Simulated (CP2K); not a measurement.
# MgSiP2 (I-42d) in CP2K: settings compared

One crystal, MgSiP2, is run at these levels: PBE, LDA, PBEsol, r2SCAN, TB-mBJ; tasks: band structure.

All numbers are computed with CP2K 2026.2; they aren't measurements. Logs are shortened: lines on timing, memory, paths and dates and some standing lists are left out, and cuts for length are marked.

## 1. The structure

The structure is tetragonal, space group I-42d (No. 122). Conventional cell: a = 5.721 Å, b = 5.721 Å, c = 10.095 Å, α = 90.00°, β = 90.00°, γ = 90.00°. P (site symmetry 2) is surrounded by 2 Mg at 2.32 Å and 2 Si at 2.45 Å. Si (site symmetry -4) is surrounded by 4 P at 2.45 Å. Mg (site symmetry -4) has 4 P at 2.32 Å as nearest neighbours.

## 2. Band structure, PBE

mgsip2_bands.inp

```
&GLOBAL
  PROJECT mgsip2_bands
  RUN_TYPE ENERGY_FORCE
  PRINT_LEVEL LOW
&END GLOBAL
&FORCE_EVAL
  METHOD QS
  STRESS_TENSOR ANALYTICAL
  &DFT
    BASIS_SET_FILE_NAME BASIS_MOLOPT_UZH
    POTENTIAL_FILE_NAME POTENTIAL_UZH
    &MGRID
      CUTOFF 1400
      REL_CUTOFF 60
      NGRIDS 4
    &END MGRID
    &QS
      METHOD GPW
      EPS_DEFAULT 1.0E-9
    &END QS
    &KPOINTS
      SCHEME MONKHORST-PACK 7 7 7
      GAMMA_CENTERED T
      SYMMETRY T
      SYMMETRY_BACKEND SPGLIB
    &END KPOINTS
    &SCF
      SCF_GUESS ATOMIC
      EPS_SCF 1.0E-6
      MAX_SCF 100
      ADDED_MOS 22
      CHOLESKY OFF
      EPS_EIGVAL 1.0E-7
      &DIAGONALIZATION ON
        ALGORITHM STANDARD
      &END DIAGONALIZATION
      &MIXING ON
        METHOD BROYDEN_MIXING
        ALPHA 0.4
        BETA 1.5
        NBUFFER 8
      &END MIXING
      &SMEAR ON
        METHOD FERMI_DIRAC
        ELECTRONIC_TEMPERATURE [K] 116.045
      &END SMEAR
    &END SCF
    &XC
      &XC_FUNCTIONAL PBE
      &END XC_FUNCTIONAL
    &END XC
    &PRINT
      &KPOINTS ON
      &END KPOINTS
      &MULLIKEN ON
      &END MULLIKEN
      &MO ON
        ENERGIES T
        OCCUPATION_NUMBERS T
        &EACH
          QS_SCF 0
        &END EACH
        ADD_LAST NUMERIC
      &END MO
      &BAND_STRUCTURE
        FILE_NAME bands.bs
        ADDED_MOS 4
        &KPOINT_SET
          UNITS B_VECTOR
          NPOINTS 6
          SPECIAL_POINT GAMMA 0.00000000 0.00000000 0.00000000
          SPECIAL_POINT X 0.00000000 0.00000000 0.50000000
          SPECIAL_POINT Y -0.16058362 0.16058362 0.50000000
          SPECIAL_POINT S -0.33029181 0.33029181 0.33029181
          SPECIAL_POINT GAMMA 0.00000000 0.00000000 0.00000000
          SPECIAL_POINT Z 0.50000000 0.50000000 -0.50000000
          SPECIAL_POINT S1 0.33029181 0.66970819 -0.33029181
          SPECIAL_POINT N 0.00000000 0.50000000 0.00000000
          SPECIAL_POINT P 0.25000000 0.25000000 0.25000000
          SPECIAL_POINT Y1 0.50000000 0.50000000 -0.16058362
          SPECIAL_POINT Z 0.50000000 0.50000000 -0.50000000
        &END KPOINT_SET
        &KPOINT_SET
          UNITS B_VECTOR
          NPOINTS 6
          SPECIAL_POINT X 0.00000000 0.00000000 0.50000000
          SPECIAL_POINT P 0.25000000 0.25000000 0.25000000
        &END KPOINT_SET
      &END BAND_STRUCTURE
    &END PRINT
  &END DFT
  &SUBSYS
    &CELL
      A 6.4685529100 0.0000000000 0.0000000000
      B 1.4087131816 6.3132958051 0.0000000000
      C -3.9386330458 -3.1566479025 4.0453578952
      PERIODIC XYZ
    &END CELL
    &COORD
      SCALED
      P   0.1450000000 0.6250000000 0.0200000000
      P   0.8750000000 0.8550000000 0.4800000000
      P   0.6050000000 0.1250000000 0.9800000000
      P   0.3750000000 0.3950000000 0.5200000000
      Si  0.7500000000 0.2500000000 0.5000000000
      Si  0.0000000000 0.0000000000 0.0000000000
      Mg  0.2500000000 0.7500000000 0.5000000000
      Mg  0.5000000000 0.5000000000 0.0000000000
    &END COORD
    &KIND P
      BASIS_SET TZVP-MOLOPT-PBE-GTH-q5
      POTENTIAL GTH-PBE-q5
    &END KIND
    &KIND Si
      BASIS_SET TZVP-MOLOPT-PBE-GTH-q4
      POTENTIAL GTH-PBE-q4
    &END KIND
    &KIND Mg
      BASIS_SET TZVP-MOLOPT-PBE-GTH-q10
      POTENTIAL GTH-PBE-q10
    &END KIND
    &PRINT
      &ATOMIC_COORDINATES ON
      &END ATOMIC_COORDINATES
      &CELL ON
      &END CELL
    &END PRINT
  &END SUBSYS
  &PRINT
    &FORCES ON
    &END FORCES
    &STRESS_TENSOR ON
    &END STRESS_TENSOR
  &END PRINT
&END FORCE_EVAL
```

Potentials or basis: POTENTIAL_UZH P GTH-PBE-q5, Si GTH-PBE-q4, Mg GTH-PBE-q10; TZVP-MOLOPT-PBE-GTH basis.

Command:

```
$ OMP_NUM_THREADS=1 mpirun -n 3 cp2k.psmp -i mgsip2_bands.inp -o mgsip2_bands.out
```

mgsip2_bands.out:

```text

 CP2K| version string:                                       CP2K version 2026.2
 CP2K| Input file name                                          mgsip2_bands.inp

 GLOBAL| Force Environment number                                              1
 GLOBAL| Basis set file name                                    BASIS_MOLOPT_UZH
 GLOBAL| Potential file name                                       POTENTIAL_UZH
 GLOBAL| MM Potential file name                                     MM_POTENTIAL
 GLOBAL| Coordinate file name                                      __STD_INPUT__
 GLOBAL| Method name                                                        CP2K
 GLOBAL| Project name                                               mgsip2_bands
 GLOBAL| Run type                                                   ENERGY_FORCE
 GLOBAL| FFT library                                                       FFTW3
 GLOBAL| Diagonalization library                                       ScaLAPACK
 GLOBAL| Cholesky decomposition library                                ScaLAPACK
 GLOBAL| DGEMM library                                                      BLAS
 GLOBAL| Direct generalized diagonalization requested                          F
 GLOBAL| Matrix multiplication library                                 ScaLAPACK
 GLOBAL| Global print level                                                  LOW
 GLOBAL| Total number of message passing processes                             3
 GLOBAL| Number of threads for this process                                    1
 GLOBAL| CPU model name                                                  UNKNOWN

 CELL| Volume [angstrom^3]:                                           165.203872
 CELL| Vector a [angstrom]:       6.469     0.000     0.000   |a| =     6.468553
 CELL| Vector b [angstrom]:       1.409     6.313     0.000   |b| =     6.468553
 CELL| Vector c [angstrom]:      -3.939    -3.157     4.045   |c| =     6.468553
 CELL| Angle (b,c), alpha [degree]:                                   127.509240
 CELL| Angle (a,c), beta  [degree]:                                   127.509240
 CELL| Angle (a,b), gamma [degree]:                                    77.421400
 CELL| Numerically orthorhombic:                                              NO
 CELL| Periodicity                                                           XYZ

 CELL_REF| Volume [angstrom^3]:                                       165.203872
 CELL_REF| Vector a [angstrom     6.469     0.000     0.000   |a| =     6.468553
 CELL_REF| Vector b [angstrom     1.409     6.313     0.000   |b| =     6.468553
 CELL_REF| Vector c [angstrom    -3.939    -3.157     4.045   |c| =     6.468553
 CELL_REF| Angle (b,c), alpha [degree]:                               127.509240
 CELL_REF| Angle (a,c), beta  [degree]:                               127.509240
 CELL_REF| Angle (a,b), gamma [degree]:                                77.421400
 CELL_REF| Numerically orthorhombic:                                          NO
 CELL_REF| Periodicity                                                       XYZ

[... 8 lines left out ...]
 TOTAL NUMBERS AND MAXIMUM NUMBERS

[... 155 lines left out ...]
 MO|      4              -1.352095             -36.792383               2.000000
 MO|      5              -1.350764             -36.756154               2.000000
 MO|      6              -1.350762             -36.756104               2.000000
[... 727 lines left out ...]
 MO|     45               0.623242              16.959286               0.000000
 MO|     46               0.634623              17.268968               0.000000
 MO| Sum:                                                              48.000000
 MO| E(Fermi):            0.191083 a.u.          5.199627 eV
 MO| Band gap:            0.109399 a.u.          2.976899 eV

 [... the levels of further k-points ...]

 !-----------------------------------------------------------------------------!
                     Mulliken Population Analysis

 #  Atom  Element  Kind  Atomic population                           Net charge
       1     P        1          5.655292                             -0.655292
       2     P        1          5.655295                             -0.655295
       3     P        1          5.655293                             -0.655293
       4     P        1          5.655290                             -0.655290
       5     Si       2          3.606066                              0.393934
       6     Si       2          3.606066                              0.393934
       7     Mg       3          9.083349                              0.916651
       8     Mg       3          9.083349                              0.916651
 # Total charge                             48.000000                 -0.000000

 !-----------------------------------------------------------------------------!

 KPOINTS| Band Structure Calculation
 KPOINTS| Number of k-point sets                                               2
 KPOINTS| Number of added MOs/bands                                            4
 KPOINTS| Number of k-points in set    1                                      61
 KPOINTS| In units of b-vector [2pi/Bohr]
 KPOINTS| Special point     1       GAMMA     0.000000     0.000000     0.000000
 KPOINTS| Special point     2           X     0.000000     0.000000     0.500000
 KPOINTS| Special point     3           Y    -0.160584     0.160584     0.500000
 KPOINTS| Special point     4           S    -0.330292     0.330292     0.330292
 KPOINTS| Special point     5       GAMMA     0.000000     0.000000     0.000000
 KPOINTS| Special point     6           Z     0.500000     0.500000    -0.500000
 KPOINTS| Special point     7          S1     0.330292     0.669708    -0.330292
 KPOINTS| Special point     8           N     0.000000     0.500000     0.000000
 KPOINTS| Special point     9           P     0.250000     0.250000     0.250000
 KPOINTS| Special point    10          Y1     0.500000     0.500000    -0.160584
 KPOINTS| Special point    11           Z     0.500000     0.500000    -0.500000
 KPOINTS| Number of k-points in set    2                                       7
 KPOINTS| In units of b-vector [2pi/Bohr]
 KPOINTS| Special point     1           X     0.000000     0.000000     0.500000
 KPOINTS| Special point     2           P     0.250000     0.250000     0.250000

 ENERGY| Total FORCE_EVAL ( QS ) energy [hartree]           -160.882442567224558

 FORCES| Atomic forces [hartree/bohr]
 FORCES|   Atom     x               y               z               |f|
 FORCES|      1 -3.54388717E-02  4.42159943E-02 -5.66700749E-02   8.01402843E-02
 FORCES|      2 -3.54372638E-02  4.42174388E-02  5.66653374E-02   8.01370203E-02
 FORCES|      3  3.54387674E-02 -4.42158553E-02  5.66654272E-02   8.01368750E-02
 FORCES|      4  3.54365591E-02 -4.42179276E-02 -5.66693723E-02   8.01398315E-02
 FORCES|      5  1.03069183E-06 -7.28351964E-07  4.72964830E-07   1.34778261E-06
 FORCES|      6 -4.51005692E-07  1.10878481E-06  5.09039171E-07   1.30074239E-06
 FORCES|      7 -1.41999978E-06  5.74190876E-06  2.04095928E-05   2.12494092E-05
 FORCES|      8  7.82529944E-06 -1.87122416E-06  2.39528892E-05   2.52681161E-05
 FORCES| Sum     6.17597578E-06  3.90140009E-06  3.66619075E-05
 FORCES| Total atomic force                                       3.73826037E-05

 STRESS| Analytical stress tensor [bar]
 STRESS|                        x                   y                   z
 STRESS|      x        5.59870073925E+04   2.96348980838E+04  -1.03619018119E+02
 STRESS|      y        2.96348980838E+04   4.27618854727E+04  -8.31807425161E+01
 STRESS|      z       -1.03619018119E+02  -8.31807425161E+01   1.89590671382E+04
 STRESS| 1/3 Trace                                             3.92359866678E+04
 STRESS| Determinant                                           2.87393883839E+13

 STRESS| Eigenvectors and eigenvalues of the analytical stress tensor [bar]
 STRESS|                        1                   2                   3
 STRESS| Eigenvalues   1.89587764343E+04   1.90107652653E+04   7.97384183038E+04
 STRESS|      x           0.000443679410     -0.625390599169      0.780311733616
 STRESS|      y           0.002942135841      0.780309249521      0.625386935384
 STRESS|      z           0.999995573483     -0.002018311812     -0.002186191244
```

Run time: 63 s. Hardware: 3 MPI ranks of Arm Neoverse V1, shared host.

Results:

```yaml
Free_energy: -4377.8339 eV
Pressure: 3.9 GPa
Largest_force: 4.121 eV/Å
Band_gap_on_the_k_mesh: 0.77 eV, indirect (least direct gap 0.94 eV)
Band_gap_along_the_path: 0.77 eV, indirect (least direct gap 0.94 eV)
Mulliken_charges: P -0.66; Si +0.39; Mg +0.92 e
```

Forces in eV/Å, atoms in the order of the input:
```
P   -1.822  2.274 -2.914
P   -1.822  2.274  2.914
P    1.822 -2.274  2.914
P    1.822 -2.274 -2.914
Si   0.000  0.000  0.000
Si   0.000  0.000  0.000
Mg   0.000  0.000  0.001
Mg   0.000  0.000  0.001
```

Levels at the corners of the path, in eV from the valence-band top:
```
point  band 21  band 22  band 23  band 24  band 25  band 26  band 27  band 28
    Γ    -2.82    -0.51    -0.51     0.00     0.94     0.96     1.89     3.14
    X    -1.51    -1.51    -0.62    -0.62     1.17     1.17     2.64     2.64
    Y    -1.61    -1.61    -0.93    -0.93     1.60     1.60     3.17     3.17
    S    -2.04    -1.74    -1.07    -0.76     1.52     2.22     2.47     3.07
    Γ    -2.82    -0.51    -0.51     0.00     0.94     0.96     1.89     3.14
    Z    -2.27    -2.27    -1.45    -1.45     0.82     0.82     1.72     1.72
   S1    -2.04    -1.74    -1.07    -0.76     1.52     2.22     2.47     3.07
    N    -2.03    -1.53    -1.38    -0.88     2.35     2.54     3.05     3.59
    P    -1.31    -1.31    -1.29    -1.29     1.53     1.53     2.65     2.65
   Y1    -1.61    -1.61    -0.93    -0.93     1.60     1.60     3.17     3.17
    Z    -2.27    -2.27    -1.45    -1.45     0.82     0.82     1.72     1.72
    X    -1.51    -1.51    -0.62    -0.62     1.17     1.17     2.64     2.64
    P    -1.31    -1.31    -1.29    -1.29     1.53     1.53     2.65     2.65
```

Caveat: Mulliken charges move with the basis; the basis of atomic orbitals isn't converged, which shifts pressures, moduli and gaps; forces of over 1 eV/Å show positions far from the minimum, so gaps and moduli don't describe the material at rest. Expect the measured gap to be larger: semilocal functionals such as PBE lack the derivative discontinuity.

(Continued in part 2 of 3.)
